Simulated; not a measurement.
# How much do the gradients of Th7Rh3 depend on the method?

Cell: an entry of the Crystallography Open Database (COD), ions relaxed with PBE at fixed cell.

```cif
data_structure
_symmetry_space_group_name_H-M 'P 1'
_symmetry_Int_Tables_number 1
_cell_length_a 10.0280
_cell_length_b 10.0280
_cell_length_c 6.2930
_cell_angle_alpha 90.000
_cell_angle_beta 90.000
_cell_angle_gamma 120.000
_cell_volume 548.05
loop_
_atom_site_label
_atom_site_type_symbol
_atom_site_fract_x
_atom_site_fract_y
_atom_site_fract_z
_atom_site_occupancy
Th1 Th 0.54300 0.45700 0.04091 1
Th2 Th 0.08600 0.54300 0.54091 1
Th3 Th 0.54300 0.08600 0.04091 1
Th4 Th 0.45700 0.54300 0.54091 1
Th5 Th 0.91400 0.45700 0.04091 1
Th6 Th 0.45700 0.91400 0.54091 1
Th7 Th 0.33333 0.66667 0.06805 1
Th8 Th 0.66667 0.33333 0.56805 1
Th9 Th 0.12762 0.87238 0.24566 1
Th10 Th 0.25525 0.12762 0.74566 1
Th11 Th 0.12762 0.25525 0.24566 1
Th12 Th 0.87238 0.12762 0.74566 1
Th13 Th 0.74475 0.87238 0.24566 1
Th14 Th 0.87238 0.74475 0.74566 1
Rh15 Rh 0.81383 0.18617 0.30074 1
Rh16 Rh 0.62766 0.81383 0.80074 1
Rh17 Rh 0.81383 0.62766 0.30074 1
Rh18 Rh 0.18617 0.81383 0.80074 1
Rh19 Rh 0.37234 0.18617 0.30074 1
Rh20 Rh 0.18617 0.37234 0.80074 1
```

Sites (sets of like atoms) are named by element and the number of their first atom in this list.

First run. The numbers come from a DFT calculation (PBE, plane waves and PAW, scalar-relativistic, 420 eV cutoff, Γ-centred 4×4×5 k-points, Fermi–Dirac smearing 0.05 eV).

```
site  atom  V_zz (10²¹ V/m²)     η
 Th1     1             18.56  0.37
 Th7     7             -3.36  0.00
 Th9     9             15.66  0.10
  Rh    15              9.25  0.55
```

Second run. The same atoms and settings, except that the functional is r2SCAN and the cutoff is 500 eV.

Problem. What does the second run give?

Solution. 

| site | atom | V_zz | η | change of V_zz |
| --- | --- | --- | --- | --- |
| Th1 | 1 | 19.78 | 0.32 | +1.22 |
| Th7 | 7 | -4.27 | 0.00 | -0.91 |
| Th9 | 9 | 15.32 | 0.25 | -0.34 |
| Rh | 15 | 10.85 | 0.56 | +1.60 |

The largest change of V_zz is on Rh, from 9.25 to 10.85. In per cent, |V_zz| changes by -2 to +27 on Th, +17 on Rh (all sites that start above 2). Where |V_zz| stays above 0.1, η moves most on Th9, from 0.10 to 0.25.

The run finds no gap above 0.1 eV (a metal, or nearly one), so the gradients can move by 10 % or more with the k-mesh. Spin–orbit coupling is left out, which shifts gradients on Th by tens of per cent. With these PAW files V_zz is typically within 2 to 3 % of all-electron values, but misses above 10 % occur on Rh.

Run times: of two timed runs behind this (inputs of 20 atoms), the shorter took 4.3 min of wall time and the longer 7.8 min, on one thread of Intel Xeon Platinum 8375C (Ice Lake). Launch command: `dft run input.yaml --threads 1 --pin off --max-ram 3072MiB --backend cpu --events-out ev --progress --plain --runs-dir out`. The hosts were shared, and the program was a development build.
